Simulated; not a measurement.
**CdS with a Cd vacancy: gradients before and after relaxing the atoms**

Start: a supercell of CdS (wurtzite type, P6_3mc) built from an entry of the Crystallography Open Database (COD), with all atoms left at the host's positions.

Space group P3m1 (No. 156); a = 8.3000, c = 13.4740 Å, γ = 120.00°.

| site | Wyckoff | site symmetry | x | y | z |
| --- | --- | --- | --- | --- | --- |
| Cd1 | 1a | 3m. | 0.0000 | 0.0000 | 0.5000 |
| Cd2 | 3d | .m. | 0.0000 | 0.5000 | 0.0000 |
| Cd3 | 3d | .m. | 0.0000 | 0.5000 | 0.5000 |
| Cd8 | 3d | .m. | 0.1667 | 0.8333 | 0.2500 |
| Cd9 | 3d | .m. | 0.1667 | 0.8333 | 0.7500 |
| Cd14 | 1c | 3m. | 0.6667 | 0.3333 | 0.2500 |
| Cd15 | 1c | 3m. | 0.6667 | 0.3333 | 0.7500 |
| S16 | 1a | 3m. | 0.0000 | 0.0000 | 0.1875 |
| S17 | 1a | 3m. | 0.0000 | 0.0000 | 0.6875 |
| S18 | 3d | .m. | 0.0000 | 0.5000 | 0.1875 |
| S19 | 3d | .m. | 0.0000 | 0.5000 | 0.6875 |
| S24 | 3d | .m. | 0.1667 | 0.8333 | 0.4375 |
| S25 | 3d | .m. | 0.1667 | 0.8333 | 0.9375 |
| S30 | 1c | 3m. | 0.6667 | 0.3333 | 0.4375 |
| S31 | 1c | 3m. | 0.6667 | 0.3333 | 0.9375 |

One atom of each set is listed.

Method: Kohn–Sham DFT, PBE, plane waves and PAW, scalar-relativistic, 420 eV cutoff, Γ-centred 3×3×2 k-points, Fermi–Dirac smearing 0.01 eV, cell charge -2.

The largest force at the start is 0.90 eV/Å. Relaxing the ions at fixed cell moves them by 0.192 Å at most (atom 25, S) and 0.111 Å rms.

```
site  moved (Å)   first shell before    first shell after  V_zz before (10²¹ V/m²)  η before
 Cd2      0.174   4 S at 2.53–2.54 Å   4 S at 2.51–2.64 Å                     3.91      0.41
 Cd3      0.012   4 S at 2.53–2.54 Å   4 S at 2.54–2.56 Å                    -1.41      0.24
 Cd8      0.130   4 S at 2.53–2.54 Å   4 S at 2.48–2.61 Å                    -2.89      0.28
 Cd9      0.164   4 S at 2.53–2.54 Å   4 S at 2.47–2.59 Å                    -4.47      0.19
Cd14      0.106   4 S at 2.53–2.54 Å   4 S at 2.53–2.61 Å                     1.09      0.00
Cd15      0.069   4 S at 2.53–2.54 Å   4 S at 2.51–2.57 Å                    -1.77      0.00
 S16      0.154       3 Cd at 2.54 Å       3 Cd at 2.48 Å                    -8.01      0.00
 S17      0.008  4 Cd at 2.53–2.54 Å  4 Cd at 2.52–2.58 Å                     0.53      0.00
 S18      0.023  4 Cd at 2.53–2.54 Å  4 Cd at 2.53–2.64 Å                     1.18      0.24
 S25      0.192  3 Cd at 2.53–2.54 Å  3 Cd at 2.47–2.51 Å                   -10.61      0.28
```

Q: What are V_zz and η after the relaxation?

A: 

```
site  V_zz after  η after  change of V_zz
 Cd2       -8.38     0.82               –
 Cd3       -0.87     0.77           +0.54
 Cd8       -6.04     0.60           -3.15
 Cd9       -7.34     0.19           -2.87
Cd14        4.38     0.00           +3.29
Cd15       -3.25     0.00           -1.48
 S16       -6.64     0.00           +1.37
 S17        1.29     0.00           +0.76
 S18       -1.91     0.28               –
 S25       -5.76     0.26           +4.85
```

The largest change of V_zz along a kept axis is on S25, from -10.61 to -5.76. Where |V_zz| stays above 0.1 and the axes keep their order, η moves most on Cd3, from 0.24 to 0.77. On Cd2, S18 the largest principal value lies along another axis in the second run, so the two V_zz can't be compared directly. The table leaves out 5 of the 15 sites, with |V_zz| up to 2.68; their tensors move by 1.11 at most along any direction. The statements above cover all sites. The host's own positions weren't relaxed first, so part of the change far from the defect can be the host's relaxation.

The defect repeats with the cell of 31 atoms, so it feels its images: sites between two images don't show the values beside a lone defect, and zeros or small values of η there can come from the images' arrangement. Cd and S carry a gradient in the pure host already, so the values there aren't the defect's effect alone. A uniform background compensates the cell's charge. Without spin–orbit coupling (the program notes it for Cd) the gradients can shift by some per cent, and by up to a factor of two as the program warns.
Before: With a gap of 0.3 eV on this mesh, small gradients can still move by 0.1 × 10²¹ V/m² or more as the k-mesh gets denser. The neighbours have not yet relaxed around the defect (largest force 0.90 eV/Å), and relaxing can change the values around it severalfold.
After: With a gap of 0.9 eV on this mesh, small gradients can still move by 0.1 × 10²¹ V/m² or more as the k-mesh gets denser.

Timing: of two timed runs behind this (inputs of 31 atoms), the shorter needed 57 s of wall time and the longer 2.2 min, on 4 threads of Arm Neoverse V1. Launch command: `dft run input.yaml --threads 4 --pin off --max-ram 8192MiB --backend cpu --events-out ev --progress --plain --runs-dir out`. The machines were shared, and the program was a development build.
